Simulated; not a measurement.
SmClO:

```xyz
6
Lattice="3.9820 0.0000 0.0000 0.0000 3.9820 0.0000 0.0000 0.0000 6.7210" Properties=species:S:1:pos:R:3 pbc="T T T"
Sm    1.9910    0.0000    5.5784
Sm    0.0000    1.9910    1.1426
Cl    1.9910    0.0000    2.4868
Cl    0.0000    1.9910    4.2342
O     1.9910    1.9910    0.0000
O     0.0000    0.0000    0.0000
```

Alike in all runs: program unnamed; functional PBEsol; potentials or basis built-in PAW; cutoff 420 eV (not typed: the program's choice for these potentials); k mesh 7 × 7 × 4; occupations fermi-dirac, width 0.05 eV.

The same cell was started in several ways:

```tsv
start	free energy over the lowest (meV/atom)	net moment (μB)	site or absolute moments (μB)	gap
collinear spin, antiferromagnetic start of up to 5 μB	32.3	0.00	Sm +4.93, -4.93; Cl +0.01, -0.01; O +0.00, -0.00	none (metal or under the smearing width)
no spin polarisation	1400.9	-	-	none (metal or under the smearing width)
collinear spin, ferromagnetic start of up to 5 μB	0.0	10.00	Sm +4.98; Cl -0.04; O -0.17	none (metal or under the smearing width)
collinear spin, ferromagnetic start of up to 6.5 μB	0.0	10.00	Sm +4.98; Cl -0.04; O -0.17	none (metal or under the smearing width)
collinear spin, random start of up to 5.48 μB	0.0	-10.00	Sm -4.98; Cl +0.04; O +0.17	none (metal or under the smearing width)
```

The spin-polarised runs without a constraint all converged, yet they end up to 32 meV/atom apart: a converged run can sit in a state that isn't the lowest. Allowing spin polarisation gains 1401 meV/atom. A still lower state may exist.

Caveats: without U or exact exchange the f levels are misplaced, which can close gaps and shift moments and volumes; the magnetic or orbital state may not be the lowest (some runs); spin-orbit coupling is left out, which moves the levels of the heavy elements (some runs).

Cost: 5 timed runs behind this (PBEsol single point; inputs of 6 atoms) needed 5.1 s to 8.2 min of wall time each (median 30 s), on 2 threads of Arm Neoverse V2. Launch command: `dft run input.yaml --threads 2 --pin off --max-ram 5632MiB --backend cpu --events-out ev --progress --plain --runs-dir out`. The hosts were shared, so the times are rough. The program was a development build.
